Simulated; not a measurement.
# Te2Mo: a test of stability by relaxation

The task, for Te2Mo: disturb the structure and relax it again.

Computed with an electronic-structure code (DFT PBE+D3(BJ), scalar-relativistic, plane waves, PAW, unless a step's input says otherwise).

3 further runs of the same task are left out: 2 that didn't finish, 1 set aside as unsound or not needed.

## Step 1: The structure to begin with

The structure is hexagonal, space group P6_3/mmc (No. 194). Conventional cell: a = 3.496 Å, b = 3.496 Å, c = 13.701 Å, α = 90.00°, β = 90.00°, γ = 120.00°. Te (site symmetry 3m) has 3 Mo at 2.72 Å as nearest neighbours. Mo (site symmetry -6m2) has 6 Te at 2.72 Å as nearest neighbours.

Structure file:

```
CELL_PARAMETERS angstrom
3.49640 0.00000 0.00000
-1.74820 3.02797 0.00000
0.00000 0.00000 13.70084
ATOMIC_POSITIONS crystal
Te 0.33333 0.66667 0.61734
Te 0.66667 0.33333 0.11734
Te 0.33333 0.66667 0.88266
Te 0.66667 0.33333 0.38266
Mo 0.33333 0.66667 0.25000
Mo 0.66667 0.33333 0.75000
```

It is the result of an earlier relaxation at this level (volume 24.18 Å³/atom; gap on the mesh: 0.65 eV).

## Step 2: The reference cell

The reference gives a free energy of -37836.6380 eV, pressure -0.01 GPa, largest force 0.005 eV/Å and gap on the mesh 0.65 eV. It was computed beforehand with the settings of the runs below.

## Step 3: Breaking the symmetry

All atoms moved at random, sigma 0.02 Å a component, cell strained at random, sigma 0.03. Displacements in the unstrained cell, with the mean shift removed:

| atom | ux (Å) | uy (Å) | uz (Å) |
| --- | --- | --- | --- |
| Te1 | 0.033 | 0.007 | 0.024 |
| Te2 | -0.004 | 0.040 | -0.017 |
| Te3 | 0.022 | -0.020 | -0.002 |
| Te4 | -0.028 | -0.013 | -0.009 |
| Mo5 | 0.018 | -0.005 | 0.009 |
| Mo6 | -0.041 | -0.008 | -0.004 |

Strain (xx, yy, zz, yz, xz, xy; engineering shear): (-0.0421, 0.0503, 0.0264, 0.0178, 0.0236, -0.0732).

## Step 4: The disturbed cell, one point

Input file input.yaml:

```yaml
crystal:
  lattice:
    - [3.3491685121, -0.128042085, 0.0411686182]
    - [-1.7854719544, 3.2441925784, 0.0063427629]
    - [0.1613215492, 0.1218385141, 14.0631534079]
  atoms:
    - { symbol: Te, position: [0.3438188223, 0.668848639, 0.6190861351] }
    - { symbol: Te, position: [0.6721400512, 0.3466487925, 0.11607028] }
    - { symbol: Te, position: [0.3363235886, 0.6600456285, 0.8825153337] }
    - { symbol: Te, position: [0.6565025675, 0.3289777477, 0.3819764894] }
    - { symbol: Mo, position: [0.3376018422, 0.6649147904, 0.2506616067] }
    - { symbol: Mo, position: [0.6536131281, 0.3305644019, 0.7496901551] }
basis:
  ecutwfc: 420
kpoints:
  mp_grid: { grid: [12, 12, 2] }
hamiltonian:
  xc: pbe
  dispersion: d3bj
scf:
  occupations: { method: gaussian, width: 0.05 }
output:
  forces: true
  stress: true
  eigenvalues: true
  write_density: true
  write_potential: true
  elf: true
  volumetric_format: npy
```

Run with:

```console
$ dft run input.yaml --threads 1 --pin off --max-ram 2560MiB --backend cpu --events-out ev --progress --plain --runs-dir out
```

Further runs follow: relaxation of the disturbed structure.

**Question.** What will these runs give? Wanted: end of the relaxation, from the reference; final space group; volume change.

The runs gave:

| quantity | value |
| --- | --- |
| cost of the disturbance | 74.7 meV/atom |
| end of the relaxation, from the reference | -0.0 meV/atom |
| final space group | P6_3/mmc (tolerance 0.05 Å; reference P6_3/mmc) |
| volume change | +0.00 % |

What this shows: It comes back to the reference (within 1.5 meV/atom), so the structure resists this disturbance. These runs have no spin-orbit coupling; with Te it would split and shift bands. The log warns that the dispersion term switches its coefficients with the atoms' coordination near these geometries, so kinks or extra dips may come from it and not from the bonding. A measured lattice constant a of Te2Mo is 3.52085 Å (quoted in “MBE growth of 2H-MoTe2 and 1T'-MoTe2 on 3D substrates”, 2017, arxiv:1705.00651); the calculated 3.497 Å misses it by -0.7 %. That is the cell relaxed with PBE+D3(BJ). A measured lattice constant c of Te2Mo is 13.9664 Å (quoted in “MBE growth of 2H-MoTe2 and 1T'-MoTe2 on 3D substrates”, 2017, arxiv:1705.00651); the calculated 13.699 Å misses it by -1.9 %. The calculation is for a static lattice.

**Sources of the measured values.**

Refinement of the X-ray pair distribution function of a ground, Te-flux-grown powder at 300 K gives a = 3.5186 Å and c = 13.9631 Å [11]. The smallest, indirect gap was measured in three ways on crystals grown by chemical vapour transport: 0.83 ± 0.05 eV from the threshold voltages of ionic-liquid-gated flakes at 270 K, 0.88 ± 0.05 eV from the extrapolated optical absorption edge at room temperature, and 0.96 ± 0.02 eV from tunnelling band onsets at 77 K [3]. The errors stand for band tails, the unknown energy of the phonon involved and sample-to-sample scatter, respectively [3]. Cooling widens the gap, which may explain part of the higher tunnelling value. Ellipsometry on exfoliated multilayers places the A exciton at 1.062 eV [10]; this is a bound state, so it lies below the direct quasiparticle gap. At 1550 nm the refractive index is about 4.84 in-plane and 3.3 out-of-plane [10], the latter being harder to determine by this technique. Photoemission from bulk-like flakes at 30–40 K gives a valence-band splitting at K of 252 meV, larger than in the monolayer and bilayer [8]. The splitting contains both spin-orbit and interlayer coupling, so a scalar-relativistic calculation is no match for it. The hole mass fitted at K along Γ–K is 1.56 m₀, about 2.5 times the value calculated in the same paper [8]; it depends on the fit range and should be used with caution.

Room-temperature Raman spectra of commercial crystals show E₂g² at 26.9, E₁g at 119.6 (edge plane only), A₁g at 173.3 and E₂g¹ at 234.0 cm⁻¹ with 632.8 nm excitation [1]. With 488 nm excitation, A₁g is at 174.47 cm⁻¹ and the high-frequency in-plane mode, there labelled E₂g², at 235.80 cm⁻¹ [2]; the two sets thus differ by 1–2 cm⁻¹. Bands at 143.3, 183.4, 201.7 and 207.4 cm⁻¹ are assigned to second-order processes at M [1] and are not zone-centre frequencies. The silent bulk modes B₂g (40.3 cm⁻¹), E₂u (117.2 cm⁻¹) and B₁u (168.9 cm⁻¹) are derived from a force-constant fit to N-layer Raman data [4]. The infrared-active E₁u mode appears at 235 cm⁻¹ in absorption spectra taken under pressure [5]. Resistivity indicates metallization at 15 GPa [6]. Muon spin rotation finds a local field that saturates at 200 mT at low temperature, read as long-range magnetic order below about 40 K [11]. A later study concludes that the host has no intrinsic magnetic order and that the signal comes from a magnetic muonium state [7]; on that reading the field does not describe the undisturbed crystal. In a few-layer film on sapphire with Te:Mo = 1.91, the Mo 3d₅/₂ and 3d₃/₂ binding energies are 227.8 and 230.9 eV, and those of Te 3d₅/₂ and 3d₃/₂ are 572.4 and 582.8 eV [9]. The separation of the two 3d₅/₂ levels, 344.7 eV [9], does not depend on the energy reference and is the safer quantity to compare.

Sources

[1] "Polarization analysis of first- and second-order Raman scattering from MoTe$_2$ single crystal" (2016, arXiv:1612.06218)
[2] "MBE growth of 2H-MoTe2 and 1T'-MoTe2 on 3D substrates" (2017, arXiv:1705.00651)
[3] "Surface transport and band gap structure of exfoliated 2H-MoTe$_2$ crystals" (2014, arXiv:1407.1219)
[4] "Unified description of the optical phonon modes in $N$-layer MoTe$_2$" (2015, arXiv:1509.02823)
[5] "Broadband infrared study of pressure-tunable Fano resonance and metallization transition in 2H-MoTe2" (2022, doi:10.1038/s41598-022-22089-0)
[6] "Superconductivity in Weyl Semimetal Candidate MoTe2" (2015, arXiv:1508.03502)
[7] "Hydrogen-impurity induced unconventional magnetism in semiconducting molybdenum ditelluride" (2022, arXiv:2206.03051)
[8] "Direct Measurement of the Electronic Structure and band gap nature of atomic-layer-thick 2H-MoTe2" (2020, arXiv:2001.05894)
[9] "Structural and Electrical Properties of MoTe$_2$ and MoSe$_2$ Grown by Molecular Beam Epitaxy" (2016, arXiv:1603.02656)
[10] "Optical Constants of Several Multilayer Transition Metal Dichalcogenides Measured by Spectroscopic Ellipsometry in the 300–1700 nm Range: High Index, Anisotropy, and Hyperbolicity" (2022, doi:10.1021/acsphotonics.2c00433)
[11] "Magnetism in Semiconducting Molybdenum Dichalcogenides" (2017, arXiv:1711.05392)

From “MBE growth of 2H-MoTe2 and 1T'-MoTe2 on 3D substrates”, 2017, arxiv:1705.00651, for a bulk crystal of Te2Mo: lattice constant a 3.52085 Å; lattice constant c 13.9664 Å.

Wall times with 6 atoms in the input, where recorded: PBE+D3(BJ) single point (2 runs), 4.3 to 38 s each; PBE+D3(BJ) cell relaxation, 4.2 min. They ran on one thread of AMD EPYC 9R45 (Zen 5). The times give a sense of scale, and aren't a controlled comparison. The machines were shared, and the program was a development build.
